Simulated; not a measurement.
Level of theory: DFT PBE, scalar-relativistic, plane waves, PAW. All cells share a 420 eV cutoff and Γ-centred k meshes spaced at most about 0.3 Å⁻¹ (about 0.25 or finer for metals, 2π included). No spin polarisation.

These are static total energies at zero pressure.

Question: Which of these relaxed structures of Bi₂TeO₂ is the lowest in energy?
A.

```
Bi Te O
1.0
     4.70448    0.00000    0.00000
     0.00000    4.70448    0.00000
     0.00000    0.00000    4.67206
Bi Te O
2 1 2
Direct
  0.00000 0.50000 0.50000
  0.50000 0.00000 0.50000
  0.00000 0.00000 0.00000
  0.50000 0.50000 0.25900
  0.50000 0.50000 0.74100
```

B.

```
Bi Te O
1.0
     3.35093    0.00000    0.00000
     0.00000    3.35093    0.00000
     0.00000    0.00000   10.47697
Bi Te O
2 1 2
Direct
  0.00000 0.00000 0.96578
  0.50000 0.50000 0.70196
  0.50000 0.50000 0.30360
  0.50000 0.50000 0.47910
  0.00000 0.00000 0.28853
```

C.

```
Bi Te O
1.0
     4.10131    0.00000    0.00000
    -2.05065    3.55184    0.00000
     0.00000    0.00000    7.41494
Bi Te O
2 1 2
Direct
  0.33333 0.66667 0.29915
  0.66667 0.33333 0.70085
  0.00000 0.00000 0.00000
  0.33333 0.66667 0.61410
  0.66667 0.33333 0.38590
```

D.

```
Bi Te O
1.0
    -2.00988    2.00988    6.45428
     2.00988   -2.00988    6.45428
     2.00988    2.00988   -6.45428
Bi Te O
2 1 2
Direct
  0.65373 0.65373 0.00000
  0.34626 0.34626 0.00000
  0.00000 0.00000 0.00000
  0.25000 0.75000 0.50000
  0.75000 0.25000 0.50000
```

Answer: D. The next of these, C, lies 80 meV/atom higher. Forms: D I4/mmm; C P-3m1; B P4mm; A P4/mmm. Origin: A, B and C, invented; D, reached from a Materials Project cell (its symmetry changed).

Weakly bound directions are ill-defined at this level, which has no dispersion term (P4mm), and this can change margins and order among such cells. These runs have no spin–orbit coupling, which can matter for Bi and Te. Cells relaxed within their symmetry can be saddle points. Some candidate types were left out of the draw beforehand, so a known form may be missing.
